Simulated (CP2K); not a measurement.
Wanted: the native input for a CP2K 2026.2 run.

```
Task                                : single point
Functional                          : PBE
Potentials or basis                 : POTENTIAL_UZH Co GTH-PBE-q17; DZVP-MOLOPT-PBE-GTH basis
Density cutoff                      : 11565 eV
k mesh                              : 9 × 9 × 5
Occupations                         : fermi-dirac, width 0.05 eV
Spin                                : no spin polarisation
SCF solver                          : diagonalisation with k points
Quickstep method                    : GPW
EPS_DEFAULT                         : 1.0E-10
EPS_SCF                             : 1.0E-6
MAX_SCF                             : 100
SCF_GUESS                           : ATOMIC
k points reduced by the point group : yes
Mesh centred on Gamma               : yes
CHOLESKY                            : OFF
EPS_EIGVAL                          : 1.0E-7
MIXING METHOD                       : BROYDEN_MIXING
MIXING ALPHA                        : 0.4
NBUFFER                             : 8
NGRIDS                              : 5
Basis sets                          : Co DZVP-MOLOPT-PBE-GTH-q17
Potentials                          : Co GTH-PBE-q17 of POTENTIAL_UZH
ADDED_MOS                           : [26]
REL_CUTOFF (Ry)                     : 60 Ry
MIXING BETA (1/bohr)                : 1.5 1/bohr
CUTOFF of the grids                 : 850 Ry
```

The system is Co.

```
Co
1.0
     4.94400    0.00000    0.00000
    -1.23600    2.14081    0.00000
     0.00000    0.00000    4.02114
Co
4
Direct
  0.33333 0.33333 0.75000
  0.83333 0.33333 0.75000
  0.16667 0.66667 0.25000
  0.66667 0.66667 0.25000
```

These files were run (other wordings do the same):

co_scf.inp

```
&GLOBAL
  PROJECT co_scf
  RUN_TYPE ENERGY_FORCE
  PRINT_LEVEL LOW
&END GLOBAL
&FORCE_EVAL
  METHOD QS
  STRESS_TENSOR ANALYTICAL
  &DFT
    BASIS_SET_FILE_NAME BASIS_MOLOPT_UZH
    POTENTIAL_FILE_NAME POTENTIAL_UZH
    &MGRID
      CUTOFF 850
      REL_CUTOFF 60
      NGRIDS 5
    &END MGRID
    &QS
      METHOD GPW
      EPS_DEFAULT 1.0E-10
    &END QS
    &KPOINTS
      SCHEME MONKHORST-PACK 9 9 5
      GAMMA_CENTERED T
      SYMMETRY T
      SYMMETRY_BACKEND SPGLIB
    &END KPOINTS
    &SCF
      SCF_GUESS ATOMIC
      EPS_SCF 1.0E-6
      MAX_SCF 100
      ADDED_MOS 26
      CHOLESKY OFF
      EPS_EIGVAL 1.0E-7
      &DIAGONALIZATION ON
        ALGORITHM STANDARD
      &END DIAGONALIZATION
      &MIXING ON
        METHOD BROYDEN_MIXING
        ALPHA 0.4
        BETA 1.5
        NBUFFER 8
      &END MIXING
      &SMEAR ON
        METHOD FERMI_DIRAC
        ELECTRONIC_TEMPERATURE [K] 580.226
      &END SMEAR
    &END SCF
    &XC
      &XC_FUNCTIONAL PBE
      &END XC_FUNCTIONAL
    &END XC
    &PRINT
      &KPOINTS ON
      &END KPOINTS
      &MULLIKEN ON
      &END MULLIKEN
      &MO ON
        ENERGIES T
        OCCUPATION_NUMBERS T
        &EACH
          QS_SCF 0
        &END EACH
        ADD_LAST NUMERIC
      &END MO
      &LOWDIN ON
      &END LOWDIN
      &HIRSHFELD ON
        SHAPE_FUNCTION DENSITY
      &END HIRSHFELD
    &END PRINT
  &END DFT
  &SUBSYS
    &CELL
      A 4.9439998064 0.0000000000 0.0000000000
      B -1.2359999516 2.1408147143 0.0000000000
      C 0.0000000000 0.0000000000 4.0211440800
      PERIODIC XYZ
    &END CELL
    &COORD
      Co  1.2359999520 0.7136049047 3.0158580600
      Co  3.7079998547 0.7136049047 3.0158580600
      Co  -0.0000000004 1.4272098096 1.0052860200
      Co  2.4719999028 1.4272098096 1.0052860200
    &END COORD
    &KIND Co
      BASIS_SET DZVP-MOLOPT-PBE-GTH-q17
      POTENTIAL GTH-PBE-q17
    &END KIND
    &PRINT
      &ATOMIC_COORDINATES ON
      &END ATOMIC_COORDINATES
      &CELL ON
      &END CELL
    &END PRINT
  &END SUBSYS
  &PRINT
    &FORCES ON
    &END FORCES
    &STRESS_TENSOR ON
    &END STRESS_TENSOR
  &END PRINT
&END FORCE_EVAL
```

Potentials or basis: POTENTIAL_UZH Co GTH-PBE-q17; DZVP-MOLOPT-PBE-GTH basis.

Launch:

```sh
$ OMP_NUM_THREADS=1 cp2k.psmp -i co_scf.inp -o co_scf.out
```

Results of the run:

```
Pressure               : -7.3 GPa
Largest force          : 0.006 eV/Å
Band gap on the k mesh : none (metal or under the smearing width)
```

Caveat: the basis of atomic orbitals isn't converged, which shifts pressures, moduli and gaps; the run has no spin polarisation.

It took 100 s on 1 thread of Arm Neoverse V2 (shared host), peak memory 0.54 GiB.
